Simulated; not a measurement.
# Sr2NCl: moving N off its site

Sr2NCl, R-3m, a = 3.889 Å, c = 20.898 Å (as given, not relaxed at this level: -3.4 GPa, forces to 0.17 eV/Å). The structure is a COD entry; whether it is the stable form wasn't checked. The program: LDA, PAW, 420 eV, Γ-centred 12×12×12 mesh on 4 atoms, Gaussian smearing 0.05 eV; no spin polarisation.

```
Sr N Cl
1.0
     1.94430    1.12254    6.96590
    -1.94430    1.12254    6.96590
     0.00000   -2.24508    6.96590
Sr N Cl
2 1 1
Direct
  0.23080 0.23080 0.23080
  0.76920 0.76920 0.76920
  0.50000 0.50000 0.50000
  0.00000 0.00000 0.00000
```

Atom 3 (N) moves by x along the unit vector (1.000, 0.000, 0.000), with its periodic images; all else is held. y is the free energy of the cell over the start, F the force along the path summed over the moved atoms. Symmetry makes y even in x.

| x (Å) | y (meV) | F (eV/Å) |
| --- | --- | --- |
| -0.200 | 52.11 | 0.55 |
| -0.100 | ? | ? |
| 0.000 | 0.00 | 0.00 |
| 0.050 | 3.10 | -0.12 |
| 0.150 | 28.67 | -0.39 |
| 0.175 | 39.43 | -0.47 |

Problem. Fit y = c2 x² + c4 x⁴ to the energies of the other rows, give the force constant, and predict energy and force of the missing row.

Solution. Least squares on the rows shown. y = 1237.5 x² + 1631.4 x⁴. The force constant is 2 c2 = 2.48 eV/Å², for the cell as given, at -3.4 GPa (for all images moving together, not for a lone atom). The force −dy/dx at the missing row is 0.25 eV/Å (computed 0.25). At x = -0.100 the fit asked for gives 12.54 meV. The run gave 12.53 meV, so the fit is 0.01 meV too high, a small miss on the scale of the series.

Run times: 6 of the runs behind this (LDA single point; inputs of 4 atoms) needed 20 s to 1.7 min of wall time each (median 96 s), on one thread of Arm Neoverse V1. Launch command: `dft run input.yaml --threads 1 --pin off --max-ram 2560MiB --backend cpu --events-out ev --progress --plain --runs-dir out`. The hosts were shared, and the program was a development build.
